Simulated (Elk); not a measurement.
Density of states of Sn

```cif
data_structure
_symmetry_space_group_name_H-M 'Immm'
_symmetry_Int_Tables_number 71
_cell_length_a 3.4531
_cell_length_b 3.5511
_cell_length_c 4.6767
_cell_angle_alpha 90.000
_cell_angle_beta 90.000
_cell_angle_gamma 90.000
_cell_volume 57.35
loop_
_atom_site_label
_atom_site_type_symbol
_atom_site_symmetry_multiplicity
_atom_site_Wyckoff_symbol
_atom_site_fract_x
_atom_site_fract_y
_atom_site_fract_z
_atom_site_occupancy
Sn1 Sn 2 a 0.00000 0.00000 0.00000 1
```

The runs use the primitive cell with vectors (-1.727, 1.776, 2.338), (1.727, -1.776, 2.338), (1.727, 1.776, -2.338) Å, to which the k mesh refers.

Symmetry: Immm, No. 71, orthorhombic system. Conventional cell: a = 3.453 Å, b = 3.551 Å, c = 4.677 Å, α = 90.00°, β = 90.00°, γ = 90.00°. Sn (site symmetry mmm) is surrounded by 12 Sn at 3.41 to 3.55 Å.

Structure from Materials Project entry mp-623511 (possibly hypothetical), not relaxed further.

No spin–orbit coupling, which matters for the heavy atoms here.

Level of theory: Elk 11.2.3 with local patches, DFT, PBE, all-electron APW+lo, Dirac cores, scalar-relativistic bands.

Sampling and basis: a Γ-centred 13×13×13 k mesh, Fermi–Dirac smearing of 0.0272 eV, R·Kmax = 8 on the mean sphere radius, lmax = 10, no spin polarisation; no run of a second program bears this one out, and levels, gaps and moments can depend on Elk's basis and start.

States per eV and cell, averaged over 0.6 eV, from -5.5 to 3.5 eV, with energies (bin centres) from the Fermi level; empty bins are left out. The partial columns, the largest 3 alone, are parts inside the muffin-tin spheres by angular momentum, or the part between the spheres (interstitial), summed over atoms of an element.

```json
{"E (eV)": "-5.3", "total": "0.41", "interstitial": "0.13", "Sn p": "0.01", "Sn s": "0.26"}
{"E (eV)": "-4.8", "total": "0.12", "interstitial": "0.03", "Sn p": "0.00", "Sn s": "0.08"}
{"E (eV)": "-4.2", "total": "0.06", "interstitial": "0.04", "Sn p": "0.02", "Sn s": "0.00"}
{"E (eV)": "-3.6", "total": "0.22", "interstitial": "0.13", "Sn p": "0.08", "Sn s": "0.01"}
{"E (eV)": "-3.0", "total": "0.45", "interstitial": "0.26", "Sn p": "0.16", "Sn s": "0.03"}
{"E (eV)": "-2.4", "total": "0.77", "interstitial": "0.42", "Sn p": "0.27", "Sn s": "0.06"}
{"E (eV)": "-1.9", "total": "0.53", "interstitial": "0.27", "Sn p": "0.18", "Sn s": "0.06"}
{"E (eV)": "-1.3", "total": "0.48", "interstitial": "0.25", "Sn p": "0.17", "Sn s": "0.06"}
{"E (eV)": "-0.7", "total": "0.56", "interstitial": "0.29", "Sn p": "0.20", "Sn s": "0.05"}
{"E (eV)": "-0.1", "total": "0.55", "interstitial": "0.28", "Sn p": "0.20", "Sn s": "0.05"}
{"E (eV)": "0.5", "total": "0.58", "interstitial": "0.30", "Sn p": "0.22", "Sn s": "0.04"}
{"E (eV)": "1.0", "total": "0.65", "interstitial": "0.33", "Sn p": "0.25", "Sn s": "0.04"}
{"E (eV)": "1.6", "total": "0.73", "interstitial": "0.37", "Sn p": "0.30", "Sn s": "0.03"}
{"E (eV)": "2.2", "total": "0.79", "interstitial": "0.39", "Sn p": "0.34", "Sn s": "0.03"}
{"E (eV)": "2.8", "total": "0.77", "interstitial": "0.37", "Sn p": "0.34", "Sn s": "0.02"}
{"E (eV)": "3.3", "total": "0.71", "interstitial": "0.33", "Sn p": "0.33", "Sn s": "0.02"}
```

**Question.** Which of the resolved shells contributes most within 0.3 eV of the Fermi level?

**Answer.** Sn p, with 37 % of all states there; Sn s follows with 8 %.

Cost: a run of the Elk calculation behind this needed 1.8 min of wall time on one thread of Arm Neoverse N1. The command was `OMP_NUM_THREADS=1 elk`. The host was shared, so the time is rough.
